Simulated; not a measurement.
# TaRu: the cost of one run

Computed with an electronic-structure code (DFT PBE, scalar-relativistic, plane waves, PAW, unless a step's input says otherwise).

1 further run of the same task is left out (set aside as unsound or not needed). Runs told in other sessions of the task aren't counted.

### 1 The starting structure

It takes space group P4/mmm (No. 123, tetragonal). The conventional cell has a = 3.056 Å, b = 3.056 Å, c = 3.423 Å, α = 90.00°, β = 90.00°, γ = 90.00°. Ta (site symmetry 4/mmm) is surrounded by 8 Ru at 2.76 Å and 4 Ta at 3.06 Å. Ru (site symmetry 4/mmm) is surrounded by 8 Ta at 2.76 Å and 4 Ru at 3.06 Å.

As a file:

```
Ta Ru
1.0
     3.05634    0.00000    0.00000
     0.00000    3.05634    0.00000
     0.00000    0.00000    3.42260
Ta Ru
1 1
Direct
  0.50000 0.50000 0.50000
  0.00000 0.00000 0.00000
```

This cell was relaxed beforehand with the same method: volume 15.99 Å³/atom, gap on the mesh none (metal).

The bulk reference comes from a run made before at the same settings: -7905.7749 eV/atom.

### 2 Cutting the (100) slab

Planes are indexed in the bulk's conventional cell (P4/mmm (No. 123)), a = 3.056 Å, b = 3.056 Å, c = 3.423 Å, α = 90.00°, β = 90.00°, γ = 90.00°.

The slab is a (100) slab, 10.7 Å thick as cut, with 15 Å of vacuum; its outer planes are Ru (top) and Ta (bottom).

The slab as cut. Its planes from the bottom up:

```csv
plane,atoms per cell,height over the lowest (Å)
1,Ta,0.00
2,Ru,1.53
3,Ta,3.06
4,Ru,4.58
5,Ta,6.11
6,Ru,7.64
7,Ta,9.17
8,Ru,10.70
```

### 3 Single point on the unrelaxed (100) slab

A dipole layer in the vacuum cancels the field that periodic copies would set up if the slab's two faces differ.

Contents of input.yaml:

```yaml
crystal:
  lattice:
    - [3.0563393506, 0.0, 0.0]
    - [0.0, 3.4225962735, 0.0]
    - [0.0, 0.0, 25.6971877269]
  atoms:
    - { symbol: Ta, position: [0.5, 0.5, 0.2918607312] }
    - { symbol: Ru, position: [0.0, 0.0, 0.3513290937] }
    - { symbol: Ta, position: [0.5, 0.5, 0.4107974562] }
    - { symbol: Ru, position: [0.0, 0.0, 0.4702658187] }
    - { symbol: Ta, position: [0.5, 0.5, 0.5297341813] }
    - { symbol: Ru, position: [0.0, 0.0, 0.5892025438] }
    - { symbol: Ta, position: [0.5, 0.5, 0.6486709063] }
    - { symbol: Ru, position: [0.0, 0.0, 0.7081392688] }
basis:
  ecutwfc: 420
kpoints:
  mp_grid: { grid: [11, 10, 1] }
hamiltonian:
  xc: pbe
scf:
  occupations: { method: gaussian, width: 0.1 }
output:
  forces: true
  stress: true
  eigenvalues: true
efield:
  axis: 3
  dipole_correction: true
  ramp_width: 0.04
```

The run is started by

```
dft run input.yaml --threads 1 --pin off --max-ram 2560MiB --backend cpu --events-out ev --progress --plain --runs-dir out
```

**Question.** How long does this run take on 1 thread of Intel Xeon at 2.70GHz, shared host, and how much memory does it need?

About 66 s, with a peak of 0.77 GiB.
